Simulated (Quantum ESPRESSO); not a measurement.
**Fe2O3 (Hematite) under changes of volume**

One of the cells (10.293 Å³/atom); the others are scaled copies at fixed shape and fractional positions:

```xyz
10
Lattice="2.5357 1.4640 4.6211 -2.5357 1.4640 4.6211 0.0000 -2.9280 4.6211" Properties=species:S:1:pos:R:3 pbc="T T T"
Fe    0.0000    0.0000    4.9256
Fe    0.0000    0.0000    2.0060
Fe    0.0000    0.0000    8.9376
Fe    0.0000    0.0000   11.8572
O     0.7757   -1.5845    8.0869
O    -1.7600    0.1205    8.0869
O     0.9844    1.4640    8.0869
O    -0.7757    1.5845    5.7763
O     1.7600   -0.1205    5.7763
O    -0.9844   -1.4640    5.7763
```

```yaml
Program: Quantum ESPRESSO 7.5
Functional: LDA
Potentials_or_basis: GBRV 1.5 LDA
Cutoff: 762 eV
Density_cutoff: 6095 eV
k_mesh: 3 × 3 × 3
Occupations: fermi-dirac, width 0.05 eV
Spin: collinear spin, ferromagnetic start
Starting_moments: "[3.0, 3.0, 3.0, 3.0, 0.0, 0.0, 0.0, 0.0, 0.0, 0.0] μB"
```

| volume (Å³/atom) | energy over the lowest point (meV/atom) | pressure (GPa) | moment (μB per cell) |
| --- | --- | --- | --- |
| 9.687 | 0.00 | -20.6 | 10.60 |
| 9.889 | 26.74 | -22.6 | 11.18 |
| 10.091 | 56.77 | -24.5 | 11.69 |
| 10.293 | 89.30 | -24.8 | 12.71 |
| 10.494 | ? | ? | ? |
| 10.696 | 143.25 | -23.1 | 15.81 |

What does the run at 10.494 Å³/atom give?

Energy over the lowest point 116.06 meV/atom; pressure -21.9 GPa; moment 15.18 μB per cell.

Worked out: A Birch-Murnaghan fit of order 3 (a polynomial in V^(-2/3)) to the other rows has no minimum within the range. It gives 118.44 meV/atom at 10.494 Å³/atom, against the run's 116.06, and -dE/dV = -21.9 GPa, against -21.9. A parabola through the other rows of the moment, of slope 7.51 μB per Å³/atom there, gives 14.11 μB, against the run's 15.18.

Energies are extrapolated to zero smearing.

Caveats: all runs use coarse meshes; only a ferromagnetic start was run, and an antiferromagnetic order may lie lower in energy.

Cost: 6 timed runs behind this (LDA single point; inputs of 10 atoms) took 41 to 57 s of wall time each (median 47 s), on 2 MPI ranks of AMD EPYC 9R45 (Zen 5). Launch command: `OMP_NUM_THREADS=1 mpirun -n 2 pw.x -nk 2 -in pw.in > pw.out`. The hosts were shared with other jobs, which can slow a run.
